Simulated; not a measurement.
# Al3Pd (Cmmm): further runs

Runs on Al3Pd. Level: PBEsol. Tasks: band structure.

Program: an electronic-structure code. These are calculated values, not measurements. Logs are shortened: lines on timing, memory, paths and dates and some standing lists are left out, and cuts for length are marked.

**1. Starting point**

Symmetry: Cmmm, No. 65, orthorhombic system. Conventional cell: a = 5.470 Å, b = 5.693 Å, c = 3.947 Å, α = 90.00°, β = 90.00°, γ = 90.00°. Pd (site symmetry mmm) has 12 Al at 2.74 to 2.85 Å as nearest neighbours. Al (site symmetry mmm) has 4 Pd at 2.74 to 2.85 Å and 8 Al at 2.79 Å as nearest neighbours. Around Al (site symmetry 2/m) lie 8 Al at 2.74 to 2.85 Å and 4 Pd at 2.79 Å.

The cell comes from a database or a generator and needn't be the stable form of this composition.

**2. Band structure, PBEsol, 15.37 Å³/atom**

The input, input.yaml:

```yaml
crystal:
  lattice:
    - [3.94691, -0.0789382, 0.0]
    - [-0.0789382, 3.94691, 0.0]
    - [0.0, 0.0, 3.94691]
  atoms:
    - { symbol: Pd, position: [0.0, 0.0, 0.0] }
    - { symbol: Al, position: [0.5, 0.5, 0.0] }
    - { symbol: Al, position: [0.5, 0.0, 0.5] }
    - { symbol: Al, position: [0.0, 0.5, 0.5] }
hamiltonian:
  xc: pbesol
  pseudopotentials: { kind: paw }
kpoints:
  mp_grid: { grid: [6, 6, 6] }
  band_path:
    path:
      - [[0.0, 0.0, 0.0], [0.4807766244, 0.4807766244, 0.0], [0.0, 0.5, 0.0], [0.0, 0.5, 0.5], [0.4807766244, 0.4807766244, 0.5], [0.0, 0.0, 0.5], [0.0, 0.0, 0.0], [-0.5, 0.5, 0.0], [-0.4807766244, 0.5192233756, 0.0], [-0.4807766244, 0.5192233756, 0.5], [-0.5, 0.5, 0.5], [-0.5, 0.5, 0.0]]
      - [[0.0, 0.0, 0.5], [-0.5, 0.5, 0.5]]
    npoints: 14
scf:
  occupations: { method: fermi_dirac, width: 0.05 }
  n_extra_bands: 10
output:
  forces: true
  stress: true
  eigenvalues: true
  fatbands: true
```

Potentials or basis: built-in PAW.

Launch:

```sh
dft run input.yaml --threads 2 --pin off --max-ram 5632MiB --backend cpu --events-out ev --progress --plain --runs-dir out
```

Output:

```text
Warning: RAYON_NUM_THREADS=2 ignored (pool sized by the plan → 2); use --threads N
scf.n_extra_bands = 10 over 14 filled bands (N_el = 27.0): the run solves 24 bands
Engine: dft, aarch64-unknown-linux-gnu
Pseudopotentials: kind: paw
Pseudopotential: Pd, paw, valence charge 18, recommended cutoff 420 eV (normal), Pd.paw
Pseudopotential: Al, paw, valence charge 3, recommended cutoff 420 eV (normal), Al.paw
Functional definition: PBEsol
  exchange = pbesol_x
  correlation = pbesol_c
Crystal: 4 atoms, lattice volume = 61.461 Å³
Basis set: ecut = 420 eV, 1209 PW (Γ), exchange–correlation on 54×54×54 points (8 copies of the dense FFT grid, shifted against one another)
Bands: 24, of which v1, the nominal top of the filled ones, is band 14 counted from 1 (13 counted from 0)
Symmetry: 8 space group operations
Space group: Cmmm (ITA 65), of the structure as read, at distance tolerance 3.9e-5 Å
k-points: 52 of 216
Non-local potential: Pd, projectors of the file, l = 0: 2, l = 1: 2, l = 2: 2, l = 3: 1
Non-local potential: Al, projectors of the file, l = 0: 2, l = 1: 2, l = 2: 1
PAW form: soft (Blöchl's): semilocal exchange-correlation on the pseudo side does not see the compensation charge
PAW frozen core: Pd, regenerated for the run's functional, and the local potential with it (the file was generated under x = pbe(κ = 0.804, μ = 0.2195149727645171), c = pbe(β = 0.06672455060314922))
PAW frozen core: Al, regenerated for the run's functional, and the local potential with it (the file was generated under x = pbe(κ = 0.804, μ = 0.2195149727645171), c = pbe(β = 0.06672455060314922))
PAW one-centre angular grid: Pd, 590 points (default); XC on 64 Gauss nodes
PAW one-centre angular grid: Al, 110 points (default); XC on 64 Gauss nodes
Initial density: superposition of atomic densities (neutral atoms: chi_scale 0, normalization atom), corrected by the library's trained network
Initial wavefunctions: pseudopotential atomic-orbital guess
Functional: x = pbesol(κ = 0.804, μ = 0.12345679012345678), c = pbesol(β = 0.046)
SCF iter   1: F=—  HF=-8481.726365 eV  |F-HF|=—  |Δ(HF+E_count)|=         —  Δρ=8.28e-3  dr2=5.26e-2  ethr=1.77e-3  ⟨swp⟩=5.8  Hψ=6532  notcnv=0  defer=26
preconditioner: auto → Kerker (q_TF=auto, 2.379 Å⁻¹)  [metal: Δε(μ)=0.054 eV  Ē_g=10.172 eV  σ=0.050 eV  W_gap=0.26  n_scr=18 (ndim 8)  ℏωp=20.6 eV  f_vac=0.000  D(μ)=1.29/eV (n_scr^D=6)]
SCF iter   2: F=—  HF=-8481.718808 eV  |F-HF|=—  |Δ(HF+E_count)|=   7.56e-3  Δρ=3.36e-3  dr2=1.05e-2  ethr=1.95e-4  ⟨swp⟩=1.9  Hψ=1822  notcnv=0  defer=101
SCF iter   3: F=—  HF=-8481.717023 eV  |F-HF|=—  |Δ(HF+E_count)|=   1.78e-3  Δρ=6.81e-4  dr2=6.07e-4  ethr=3.89e-5  ⟨swp⟩=1.1  Hψ=1119  notcnv=0  defer=101
SCF iter   4: F=—  HF=-8481.716871 eV  |F-HF|=—  |Δ(HF+E_count)|=   1.52e-4  Δρ=1.14e-4  dr2=1.67e-5  ethr=2.25e-6  ⟨swp⟩=2.2  Hψ=1396  notcnv=0  defer=101
SCF iter   5: F=—  HF=-8481.716876 eV  |F-HF|=—  |Δ(HF+E_count)|=   4.72e-6  Δρ=1.84e-5  dr2=1.71e-7  ethr=6.20e-8  ⟨swp⟩=2.1  Hψ=1465  notcnv=0  defer=101
SCF iter   6: F=-8481.716876 eV  HF=-8481.716876 eV  |F-HF|=3.61e-9  |Δ(HF+E_count)|=   2.96e-8  Δρ=3.46e-6  dr2=7.00e-9  ethr=3.70e-10  ⟨swp⟩=8.0  Hψ=5855  notcnv=0
SCF 1 converged in 6 iterations: F = -8481.716876 eV  dr2 = 7.00e-9
NSCF: frozen V_eff on 170 k-points
SCF converged after 6 iterations
Free energy (F): -8481.716876 eV
Harris-Foulkes:  -8481.716876 eV  (|F-HF|=3.61e-9)
Internal energy: -8481.705891 eV  (E = F + TS)
E sigma→0 (E₀):  -8481.711383 eV
Entropy (-TS):   -0.010985 eV (-2.746 meV/atom)
Fermi energy:    11.595458 eV
--- Per-component energies (eV) ---
  E_band       = -245.650926
  E_kinetic    = 585.185400
  E_local      = -3083.590701  (includes V_loc(G=0)·N_el)
  E_nonlocal   = 248.542608
  E_hartree    = 1322.890141
  E_xc         = -287.543910
  E_vxc        = -300.883097  (∫ρ·V_xc dr)
  E_paw        = -5048.979174  (= ΣΔE_a)
  E_vpaw       = -340.687714  (= ΣTr[D̂ρ^β])
  E_aug_tail   = 0.000196  (compensation charges beyond the density's cutoff)
  E_ewald      = -2218.570392
  E_core_change = 0.359941  (= ΣΔE_core)
  E_smearing   = -0.010985  (= −TS)
  E_closure    = 0.000000  (closes the sum)
  Σ components = -8481.716876   (vs F -8481.716876, Δ=0.00e0)
--- Forces (eV/Å), atoms counted from 1 ---
  atom   1  Pd    -0.00000000     0.00000000    -0.00000000
  atom   2  Al    -0.00000000    -0.00000000     0.00000000
  atom   3  Al    -0.00000000    -0.00000000     0.00000000
  atom   4  Al    -0.00000000     0.00000000    -0.00000000
  max |Σ_I F_I| component: 3.85e-30 eV/Å
--- Stress (GPa, compression-positive) ---
       -1.929348       0.170415       0.000000
        0.170415      -1.929348       0.000000
        0.000000       0.000000      -1.994550
  P = ⅓ Tr σ = -1.9511 GPa (-19.511 kbar)
--- Band table (eV; the first three rows and the last of 52) ---
  k-point 0: bands = ["-73.5984", "-39.3839", "-39.3518", "-39.3213", "0.5062", "6.5054", "6.5123", "7.8382", "7.8628", "7.8959", "9.2029", "9.2687", "9.3482", "11.6194", "13.3677", "13.3727", "16.9760", "17.3957", "17.7147", "18.9796", "19.0972", "19.3637", "19.5260", "19.8701"]
  k-point 1: bands = ["-73.5984", "-39.3839", "-39.3525", "-39.3212", "0.7776", "6.0866", "6.5962", "7.5562", "7.5919", "7.8802", "8.3879", "9.7447", "9.8752", "12.2527", "13.3039", "14.6356", "16.1001", "16.3575", "16.7431", "18.0129", "18.4487", "19.0615", "19.3060", "22.1035"]
  k-point 2: bands = ["-73.5983", "-39.3838", "-39.3539", "-39.3211", "1.5740", "4.5728", "6.7769", "7.1949", "7.2199", "7.9150", "8.2588", "10.8566", "10.9809", "12.4471", "13.1161", "14.1049", "14.3575", "15.8658", "16.5237", "17.8314", "18.8666", "18.9836", "20.2187", "22.6220"]
  k-point 51: bands = ["-73.5982", "-39.3861", "-39.3541", "-39.3237", "5.3213", "5.4408", "5.5706", "6.5639", "7.7005", "7.8584", "8.0137", "8.3930", "8.3998", "10.2449", "10.7585", "10.9582", "11.0707", "22.9916", "23.0604", "23.2636", "23.4656", "23.4799", "23.5002", "23.5553"]
```

Wall time 6.3 s (2 threads of Arm Neoverse V1, shared host); peak memory 0.36 GiB.

Results:

- Free energy: -8481.7169 eV
- Pressure: -2.0 GPa
- Band gap on the k mesh: none (metal or under the smearing width)

Caveat: the PAW data sets come from PBE, with cores solved anew for the run's functional, which leaves a small shift of forces and pressure.

**3. Band structure, PBEsol, 15.37 Å³/atom**

The input, input.yaml:

```yaml
crystal:
  lattice:
    - [3.94691, -0.0394691, 0.0]
    - [-0.0394691, 3.94691, 0.0]
    - [0.0, 0.0, 3.94691]
  atoms:
    - { symbol: Pd, position: [0.0, 0.0, 0.0] }
    - { symbol: Al, position: [0.5, 0.5, 0.0] }
    - { symbol: Al, position: [0.5, 0.0, 0.5] }
    - { symbol: Al, position: [0.0, 0.5, 0.5] }
hamiltonian:
  xc: pbesol
  pseudopotentials: { kind: paw }
kpoints:
  mp_grid: { grid: [6, 6, 6] }
  band_path:
    path:
      - [[0.0, 0.0, 0.0], [0.4901970395, 0.4901970395, 0.0], [0.0, 0.5, 0.0], [0.0, 0.5, 0.5], [0.4901970395, 0.4901970395, 0.5], [0.0, 0.0, 0.5], [0.0, 0.0, 0.0], [-0.5, 0.5, 0.0], [-0.4901970395, 0.5098029605, 0.0], [-0.4901970395, 0.5098029605, 0.5], [-0.5, 0.5, 0.5], [-0.5, 0.5, 0.0]]
      - [[0.0, 0.0, 0.5], [-0.5, 0.5, 0.5]]
    npoints: 14
scf:
  occupations: { method: fermi_dirac, width: 0.05 }
  n_extra_bands: 10
output:
  forces: true
  stress: true
  eigenvalues: true
  fatbands: false
```

Potentials or basis: built-in PAW.

Launch:

```sh
dft run input.yaml --threads 2 --pin off --max-ram 5632MiB --backend cpu --events-out ev --progress --plain --runs-dir out
```

Run time: 4.7 s. Hardware: 2 threads of Arm Neoverse V1, shared host; peak memory 0.36 GiB.

Results (log left out):

```
Free energy            : -8481.7167 eV
Pressure               : -2.1 GPa
Band gap on the k mesh : none (metal or under the smearing width)
```

Caveat: the PAW data sets come from PBE, with cores solved anew for the run's functional, which leaves a small shift of forces and pressure.
